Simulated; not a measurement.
**One structure type (Fm-3m), one member withheld**

The calculation used DFT, r2SCAN, all-electron LAPW, scalar-relativistic.

All cells have space group Fm-3m and are held fixed (conventional cell and sites). Prototypes and MP cells are computed structures that needn't be known or stable phases of these compounds. Gaps are the smallest over the k mesh and a high-symmetry path; Bader charges come from PAW runs of the same cells. Open d or f shells run without spin or U come out metallic where the real compound may not be. Semilocal functionals give too small gaps and can close them; gaps under 0.4 eV may also close off the mesh.

No spin–orbit coupling, which matters for the heavy atoms here.

Where the f shell is localised, expect the real compound to differ from this run without U.

CdS: a = 5.51 Å, b = 5.51 Å, c = 5.51 Å; Cd 4a (0.000 0.000 0.000), S 4b (0.500 0.000 0.000); 9×9×9 mesh, smearing 0.02 eV, MP-relaxed cell mp-370
YbS: a = 5.66 Å, b = 5.66 Å, c = 5.66 Å; Yb 4b (0.500 0.000 0.000), S 4a (0.000 0.000 0.000); 9×9×9 mesh, smearing 0.02 eV, MP-relaxed cell mp-1820
LaS: a = 5.88 Å, b = 5.88 Å, c = 5.88 Å; La 4a (0.000 0.000 0.000), S 4b (0.500 0.000 0.000); 11×11×11 mesh, smearing 0.05 eV, MP-relaxed cell mp-2350
BaS: a = 6.45 Å, b = 6.45 Å, c = 6.45 Å; Ba 4a (0.000 0.000 0.000), S 4b (0.500 0.000 0.000); 7×7×7 mesh, smearing 0.02 eV, MP-relaxed cell mp-1500

```tsv
compound	P (GPa)	gap (eV)	Bader charges (e)
CdS	-2.2	0.76	Cd +1.03, S -1.03
LaS	0.3	none	La +1.58, S -1.58
BaS	-0.5	2.60	Ba +1.48, S -1.48
```

Q: Predict the row of YbS (its pressure aside) (no spin polarisation).

A: Gap (eV): none, Bader charges (e): Yb +1.54, S -1.54.

Timing: 8 timed runs behind this (inputs of 2 atoms) took 9.8 to 26 s of wall time each (median 17 s), on one thread (processor not recorded). The program was a development build.
